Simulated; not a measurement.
A crystal relaxed with r2SCAN in a PAW code has space group Pm-3m (No. 221) and a = 4.160 Å.

```tsv
atom	site	x	y	z
Zr	1a	0.0000	0.0000	0.0000
Pb	1b	0.5000	0.5000	0.5000
Xx	3d	0.5000	0.0000	0.0000
```

r2SCAN gives an indirect gap of 2.85 eV, from M to X; the least direct gap is 2.88 eV at X. The HSE06 gap is direct at X: 3.48 eV. Meshes: r2SCAN 6×6×6, HSE06 4×4×4. r2SCAN's ε∞ is 6.2 in all directions.

Problem. Which element is Xx?
A. Te
B. S
C. Se
D. O

Solution. D. Xx is O: PbZrO₃ (Pm-3m) from a database of computed structures. Around Zr lie 6 O at 2.08 Å; around Pb lie 12 O at 2.94 Å; around O lie 2 Zr at 2.08 Å and 4 Pb at 2.94 Å.

(Simulation; spin polarisation is off.)

Spin-orbit coupling is left out; in compounds of Pb, Bi, Tl or Hg it can lower a gap by up to about 1 eV, split its edges or invert the bands.

The meshes of the hybrids are coarse, so their gaps aren't converged to the digits shown.

Cost: 7 timed runs behind this (inputs of 5 atoms) needed 1.4 to 28 s of wall time each (median 6.2 s), on 4 threads of Arm Neoverse V2. The hosts were shared, and the program was a development build.
